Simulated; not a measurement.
# Sb under compression and expansion

Space group R-3m:H (No. 166). a = 4.354 Å, b = 4.354 Å, c = 11.490 Å, α = 90.00°, β = 90.00°, γ = 120.00°
```json
{"atom": "Sb", "site": "6c", "symmetry": "3m", "x": "0.3333", "y": "0.6667", "z": "0.9349"}
```

The runs use the primitive cell with vectors (2.177, 1.257, 3.830), (-2.177, 1.257, 3.830), (0.000, -2.514, 3.830) Å, to which the k mesh refers.

The cell is the one relaxed in the Materials Project (mp-104), not relaxed further here; entries there can be hypothetical.

Spin–orbit coupling is left out, though it moves levels of the heavy atoms by tenths of an eV or more.

Methods: DFT, r2SCAN, all-electron LAPW, scalar-relativistic; DFT, r2SCAN, PAW with the program's default frozen-core files, scalar-relativistic.

For LAPW: a Γ-centred 11×11×11 k mesh, Fermi–Dirac smearing of 0.05 eV, basis error target 0.5 meV/atom, no spin polarisation. PAW takes a cutoff of 500 eV at this cell (files made with PBE, cores remade for this functional). The runs share mesh, smearing and spin set-up. Plane-wave (PAW) pressures include the program's estimate of the Pulay term.

The cell above is scaled evenly, with fractional coordinates and shape held.

Problem. Estimate the equilibrium volume and bulk modulus that all-electron LAPW gives for this fixed shape.

Solution. V0 = 31.44 Å³/atom, B0 = 54 GPa, B0′ = 4.5, from a third-order Birch–Murnaghan fit to these pressures:
```tsv
V/V(cell)	V (Å³/atom)	P, LAPW (GPa)	P, PAW (GPa)
0.9500	29.868	3.10	3.09
0.9750	30.654	1.44	1.44
1.0000	31.441	0.00	-0.01
1.0250	32.227	-1.26	-1.27
1.0500	33.013	-2.36	-2.37
```

PAW's V0 lies -0.01 % from the all-electron value and its B0 0.1 %. With shape and internal coordinates held, B0 is an upper bound to the relaxed modulus.

Cost: 10 timed runs behind this (inputs of 2 atoms) took 11 to 37 s of wall time each (median 25 s), on one thread (processor not recorded). The program was a development build.
